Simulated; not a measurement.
Crystal: HfCo.

```xyz
2
Lattice="3.1640 0.0000 0.0000 0.0000 3.1640 0.0000 0.0000 0.0000 3.1640" Properties=species:S:1:pos:R:3 pbc="T T T"
Hf    1.5820    1.5820    1.5820
Co    0.0000    0.0000    0.0000
```

Base run:

```yaml
Program: an electronic-structure code
Functional: PBE
Potentials_or_basis: built-in PAW
Cutoff: "420 eV (not typed: the program's choice for these potentials)"
k_mesh: 7 × 7 × 7
Occupations: fermi-dirac, width 0.05 eV
Spin: collinear spin, ferromagnetic start
Starting_moments: "[0.0, 2.5] μB"
Fixed_moment: 2.5 μB
```

Its results: pressure 7.0 GPa; site moments Hf +0.32; Co +1.81 μB.

Question: After a change of settings the same cell gave: pressure 10.4 GPa; site moments Hf +0.43; Co +2.04 μB. Which change was it?
A. fixed moment from 2.5 μB to 0.5 μB; moments at the start from [0.0, 2.5] to [0.0, 0.5]
B. fixed moment from 2.5 μB to 3 μB; moments at the start from [0.0, 2.5] to [0.0, 3.0]
C. fixed moment from 2.5 μB to 2 μB; moments at the start from [0.0, 2.5] to [0.0, 2.0]
D. fixed moment from 2.5 μB to 4 μB; moments at the start from [0.0, 2.5] to [0.0, 4.0]

Answer: B.

Caveats: the total moment is fixed, so each spin has its own Fermi level; the thresholds are loose for stress.

Time and hardware: 7 timed runs behind this (PBE single point; inputs of 2 atoms) needed 0.93 to 1.1 s of wall time each (median 0.99 s), on 2 threads of Intel Xeon Platinum 8488C (Sapphire Rapids). The hosts were shared, so the times are rough. The program was a development build.
